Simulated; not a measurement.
## Donors, acceptors and traps in CdTe (F-43m)

Plane-wave DFT, PBE, scalar-relativistic PAW potentials, cutoff 420 eV, no spin-orbit coupling; collinear spin where a cell may carry moments. Host CdTe (F-43m), Kohn–Sham gap 0.58 eV. Supercells of the given numbers of host atoms, atoms relaxed at the host's cell, one site and start each; cells this small leave errors of tenths of an eV. Charged cells carry image-charge and alignment terms; levels count from the valence band top.

| defect | host atoms | levels between neighbouring charges (eV) |
| --- | --- | --- |
| Ba on a Cd site (a) | 32 | (+1/0) under the valence top, (0/-1) over the conduction bottom |
| Cd interstitial, started among 4 Cd | 32 | (+2/+1) at the conduction bottom, (+1/0) over the conduction bottom |
| I on a Te site (d) | 32 | (+1/0) over the conduction bottom, (0/-1) over the conduction bottom |
| Pb on a Cd site (a) | 32 | (+2/+1) under the valence top, (+1/0) 0.16 |
| Sb on a Te site (d) | 32 | (+1/0) under the valence top, (0/-1) 0.11 |
| Sr on a Cd site (a) | 32 | (+1/0) under the valence top, (0/-1) over the conduction bottom |
| Cd vacancy (site a) | 32 | (0/-1) under the valence top, (-1/-2) 0.27 |

**Question.** Which charge does each defect take with the Fermi level 0.1 eV inside either band edge, and what does it do to the carriers?

**Answer.** A charge q is lowest where E(q) + qE_F is least, so a level marks the Fermi energy at which two charges cost the same; where a level to a lower charge lies under the one before it, the charge between is skipped.
- Ba on a Cd site (a): 0 near the valence top, 0 near the conduction bottom; neutral across this gap.
- Cd interstitial, started among 4 Cd: +2 near the valence top, +2 near the conduction bottom; donor with its level within 0.2 eV of the conduction band or above it.
- I on a Te site (d): +1 near the valence top, +1 near the conduction bottom; donor with its level within 0.2 eV of the conduction band or above it (the potential alignment is flagged as doubtful, which leaves tenths of an eV).
- Pb on a Cd site (a): +1 near the valence top, 0 near the conduction bottom; deep donor (partly filled band).
- Sb on a Te site (d): 0 near the valence top, -1 near the conduction bottom; acceptor with its level within 0.2 eV of the valence band or below it (partly filled band).
- Sr on a Cd site (a): 0 near the valence top, 0 near the conduction bottom; neutral across this gap.
- Cd vacancy (site a): -1 near the valence top, -2 near the conduction bottom; multiple acceptor, with at least one deep level in the gap and its lowest level within 0.2 eV of the valence band or below it (partly filled band).

Where marked, a charge state leaves a partly filled band, of the host or of a defect level that is degenerate or spread by the small cell, so the level is doubtful. Only the charges computed compete, so others of either sign may be missing and a defect may be amphoteric. Interstitials started at symmetric sites, while split, bond-centred or paired forms often lie far lower and have other levels. A level outside the gap means that the carrier costs less in a host band than on the defect. Shallow levels can't be resolved in cells this small, and a functional that widens the gap moves the band edges away from deep levels, so a level near an edge here may be deep in the real crystal.

Spin-orbit coupling, left out, matters for the members with heavy elements.

Cost: about 410 core-minutes for the runs cited, on Intel Xeon 6975P-C (Granite Rapids), Intel Xeon Platinum 8259CL (Skylake/Cascade Lake), Arm Neoverse V2 and other processors (shared hosts).